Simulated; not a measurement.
A relaxation computed with an electronic-structure code, from input to last step.

```yaml
crystal:
  lattice:
    - [4.5118691092, 0.0, 0.0]
    - [-2.2559345546, 3.9073932671, 0.0]
    - [0.0, 0.0, 9.9442075481]
  atoms:
    - { symbol: Hg, position: [0.3186779316, 0.3186779316, 0.0] }
    - { symbol: Hg, position: [0.0, 0.6813220684, 0.6666666667] }
    - { symbol: Hg, position: [0.6813220684, 0.0, 0.3333333333] }
    - { symbol: Se, position: [0.486601702, 0.486601702, 0.5] }
    - { symbol: Se, position: [0.0, 0.513398298, 0.1666666667] }
    - { symbol: Se, position: [0.513398298, 0.0, 0.8333333333] }
basis:
  ecutwfc: 420
kpoints:
  mp_grid: { grid: [12, 12, 4] }
hamiltonian:
  xc: pbe
scf:
  occupations: { method: gaussian, width: 0.02 }
output:
  forces: true
  stress: true
  eigenvalues: true
relax:
  adjacent_minimum: "off"
  f_tol: 0.01
  max_steps: 60
  cell: { stress_tol: 0.1 }
```

```bash
dft run input.yaml --threads 1 --pin off --max-ram 2560MiB --backend cpu --events-out ev --progress --plain --runs-dir out
```

Level of theory: DFT PBE, scalar-relativistic, plane waves, PAW.

Of 7 frames 7 are shown, positions in Å and forces in eV/Å; the SCF threshold varies from step to step. Steps run on the plane waves of an earlier cell, with a Pulay correction in the pressure. The basis is chosen afresh for the last frame, the zero of the energies, and at times for earlier ones too; energy and pressure step there, also at an unchanged geometry.

```xyz
6
Lattice="4.5119 0.0000 0.0000 -2.2559 3.9074 0.0000 0.0000 0.0000 9.9442" Properties=species:S:1:pos:R:3:forces:R:3 pbc="T T T" step=1 free_energy_over_end_meV_per_atom=20.45 pressure_GPa=-2.29
Hg    0.7189    1.2452    0.0000   -0.0447   -0.0774    0.0000
Hg   -1.5370    2.6622    6.6295   -0.0447    0.0774    0.0000
Hg    3.0740    0.0000    3.3147    0.0894    0.0000    0.0000
Se    1.0977    1.9013    4.9721    0.2160    0.3740    0.0000
Se   -1.1582    2.0060    1.6574    0.2160   -0.3740    0.0000
Se    2.3164    0.0000    8.2868   -0.4319    0.0000    0.0000
6
Lattice="4.4058 0.0000 0.0000 -2.2029 3.8155 0.0000 0.0000 0.0000 9.7595" Properties=species:S:1:pos:R:3:forces:R:3 pbc="T T T" step=2 free_energy_over_end_meV_per_atom=9.85 pressure_GPa=1.82
Hg    0.6750    1.1691    0.0000   -0.0324   -0.0561    0.0000
Hg   -1.5279    2.6464    6.5064   -0.0324    0.0561    0.0000
Hg    3.0558    0.0000    3.2532    0.0648    0.0000    0.0000
Se    1.1016    1.9079    4.8798   -0.1306   -0.2263    0.0000
Se   -1.1013    1.9076    1.6266   -0.1306    0.2263    0.0000
Se    2.2027    0.0000    8.1329    0.2613    0.0000    0.0000
6
Lattice="4.4607 0.0000 0.0000 -2.2304 3.8631 0.0000 0.0000 0.0000 9.8920" Properties=species:S:1:pos:R:3:forces:R:3 pbc="T T T" step=3 free_energy_over_end_meV_per_atom=2.81 pressure_GPa=0.01
Hg    0.6551    1.1347    0.0000   -0.0149   -0.0258    0.0000
Hg   -1.5752    2.7284    6.5947   -0.0149    0.0258    0.0000
Hg    3.1504    0.0000    3.2973    0.0298    0.0000    0.0000
Se    1.1158    1.9326    4.9460    0.0365    0.0632    0.0000
Se   -1.1146    1.9305    1.6487    0.0365   -0.0632    0.0000
Se    2.2291    0.0000    8.2433   -0.0729    0.0000    0.0000
6
Lattice="4.4978 0.0000 0.0000 -2.2489 3.8952 0.0000 0.0000 0.0000 9.9566" Properties=species:S:1:pos:R:3:forces:R:3 pbc="T T T" step=4 free_energy_over_end_meV_per_atom=1.14 pressure_GPa=-0.08
Hg    0.6355    1.1007    0.0000   -0.0181   -0.0313    0.0000
Hg   -1.6134    2.7945    6.6377   -0.0181    0.0313    0.0000
Hg    3.2269    0.0000    3.3189    0.0361    0.0000    0.0000
Se    1.1466    1.9860    4.9783    0.0140    0.0243    0.0000
Se   -1.1023    1.9093    1.6594    0.0140   -0.0243    0.0000
Se    2.2046    0.0000    8.2972   -0.0280    0.0000    0.0000
6
Lattice="4.5560 0.0000 0.0000 -2.2780 3.9456 0.0000 0.0000 0.0000 9.9988" Properties=species:S:1:pos:R:3:forces:R:3 pbc="T T T" step=5 free_energy_over_end_meV_per_atom=1.24 pressure_GPa=0.19
Hg    0.5684    0.9845    0.0000    0.0403    0.0699    0.0000
Hg   -1.7096    2.9611    6.6659    0.0403   -0.0699    0.0000
Hg    3.4192    0.0000    3.3329   -0.0807    0.0000    0.0000
Se    1.1918    2.0643    4.9994    0.0232    0.0403    0.0000
Se   -1.0862    1.8813    1.6665    0.0232   -0.0403    0.0000
Se    2.1724    0.0000    8.3323   -0.0465    0.0000    0.0000
6
Lattice="4.5658 0.0000 0.0000 -2.2829 3.9541 0.0000 0.0000 0.0000 9.9857" Properties=species:S:1:pos:R:3:forces:R:3 pbc="T T T" step=6 free_energy_over_end_meV_per_atom=0.14 pressure_GPa=0.01
Hg    0.5942    1.0292    0.0000    0.0037    0.0063    0.0000
Hg   -1.6887    2.9249    6.6572    0.0037   -0.0063    0.0000
Hg    3.3774    0.0000    3.3286   -0.0073    0.0000    0.0000
Se    1.1938    2.0678    4.9929    0.0013    0.0023    0.0000
Se   -1.0891    1.8863    1.6643    0.0013   -0.0023    0.0000
Se    2.1781    0.0000    8.3214   -0.0026    0.0000    0.0000
6
Lattice="4.5658 0.0000 0.0000 -2.2829 3.9541 0.0000 0.0000 0.0000 9.9857" Properties=species:S:1:pos:R:3:forces:R:3 pbc="T T T" step=7 free_energy_over_end_meV_per_atom=0.00 pressure_GPa=0.01
Hg    0.5942    1.0292    0.0000    0.0037    0.0063    0.0000
Hg   -1.6887    2.9249    6.6572    0.0037   -0.0063    0.0000
Hg    3.3774    0.0000    3.3286   -0.0073    0.0000    0.0000
Se    1.1938    2.0678    4.9929    0.0013    0.0023    0.0000
Se   -1.0891    1.8863    1.6643    0.0013   -0.0023    0.0000
Se    2.1781    0.0000    8.3214   -0.0026    0.0000    0.0000
```

Time: 6.9 min on 1 thread of Intel(R) Xeon(R) Platinum 8375C CPU @ 2.90GHz (Ice Lake) (shared host), peak memory 0.85 GiB.

Spin–orbit coupling is left out, which can shift energies with elements as heavy as these.